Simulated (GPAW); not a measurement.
A run of GPAW 26.7.0 is set up as follows.

run.py

```python
from ase import Atoms
from ase.calculators.mixing import SumCalculator
from ase.eos import EquationOfState
from ase.io import Trajectory
from ase.units import GPa
from dftd3.ase import DFTD3
from gpaw import GPAW, PW, setup_paths

setup_paths.insert(0, '.')

atoms = Atoms(['Hg', 'S'],
              cell=[[0.0, 2.92585, 2.92585],
                    [2.92585, 0.0, 2.92585],
                    [2.92585, 2.92585, 0.0]],
              scaled_positions=[[0.0, 0.0, 0.0],
                                [0.75, 0.75, 0.75]],
              pbc=True)

traj = Trajectory('eos.traj', 'w')
volumes, energies = [], []
for x in [0.94, 0.96, 0.98, 1.0, 1.02, 1.04, 1.06]:
    a = atoms.copy()
    a.set_cell(atoms.cell * x**(1 / 3), scale_atoms=True)
    calc = GPAW(mode=PW(600),
                xc='BLYP',
                kpts={'size': (6, 6, 6), 'gamma': True},
                occupations={'name': 'fermi-dirac', 'width': 0.05},
                nbands=18,
                convergence={'density': 1e-05, 'energy': 1e-05},
                eigensolver='davidson',
                maxiter=150,
                txt=f'eos-{x:.2f}.txt')
    a.calc = SumCalculator([calc, DFTD3(method='blyp', damping='d3zero')])
    energies.append(a.get_potential_energy())
    volumes.append(a.get_volume())
    p = -a.get_stress()[:3].mean() / GPa
    calc.write(f'eos-{x:.2f}.gpw')
    traj.write(a)
    print(f'{x:.2f} {volumes[-1]:10.4f} A^3 {energies[-1]:14.6f} eV {p:9.3f} GPa', flush=True)

v0, e0, B = EquationOfState(volumes, energies, eos='birchmurnaghan').fit()
print(f'V0 = {v0:.4f} A^3, E0 = {e0:.6f} eV, B0 = {B / GPa:.2f} GPa')
```

Potentials or basis: PAW data sets generated in the run's folder for this functional, pw.

Command:

```sh
$ gpaw-setup -f BLYP Hg S
$ OMP_NUM_THREADS=1 python run.py
```

Task: What does it give for the pressure derivative of the bulk modulus?

Result: 5.5.

Task: What does it give for the equilibrium volume?

Result: 26.20 Å³/atom.

Task: What does it give for the bulk modulus?

Result: 56 GPa.

Energy against volume, from the lowest point:
| volume (Å³/atom) | energy (meV/atom) |
| --- | --- |
| 23.544 | 58.81 |
| 24.045 | 36.93 |
| 24.546 | 20.71 |
| 25.047 | 9.53 |
| 25.548 | 2.79 |
| 26.049 | 0.00 |
| 26.550 | 0.62 |

The run has no spin-orbit coupling, so splittings on Hg are missing. Zero-point motion and thermal expansion aren't in these numbers.

Cost: the BLYP+D3 equation of state behind this (2 atoms in its input) needed 56 s of wall time on one thread of Arm Neoverse V2. The host was shared, so the time is rough.
